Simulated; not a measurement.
Runs of the program on MnGe. Symmetry: P2_13, No. 198, cubic system. The conventional cell has a = 4.725 Å, b = 4.725 Å, c = 4.725 Å, α = 90.00°, β = 90.00°, γ = 90.00°. Around Ge (site symmetry 3) lie 7 Mn at 2.41 to 2.65 Å. Mn (site symmetry 3) has 7 Ge at 2.41 to 2.65 Å as nearest neighbours. The cell is a database's computed one.

```tsv
spin	gap on the mesh (eV)	pressure (GPa)	moment (μB)	largest force (eV/Å)
collinear, ferrimagnetic start	none	-4.3	7.70	0.07
off	none	-12.6	-	(a)
collinear, ferromagnetic start	none	-4.3	7.70	0.07
collinear, random start	none	-4.3	7.70	0.07
```

Alike in all rows: task single point; level PBEsol; potentials or basis built-in PAW; cell as given; k mesh 6 × 6 × 6; cutoff (eV) 420; smearing fermi-dirac 0.05 eV.

Task: Estimate the missing entries.

Result: (a) 0.35.

Caveats: the PAW data sets come from PBE, with cores solved anew for the run's functional, which leaves a small shift of forces and pressure; the starting moments weren't kept (some runs).

A k mesh can miss the band edges, and the runs leave out spin-orbit coupling on Ge.

A gap of «none» marks a metal or a gap under the smearing width.

Cost: 4 timed runs behind this (PBEsol single point; inputs of 8 atoms) needed 5 s to 3.9 min of wall time each, on 4 threads of Arm Neoverse V1. Launch command: `dft run input.yaml --threads 4 --pin off --max-ram 11264MiB --backend cpu --events-out ev --progress --plain --runs-dir out`. The hosts were shared, so the times are rough. The program was a development build.
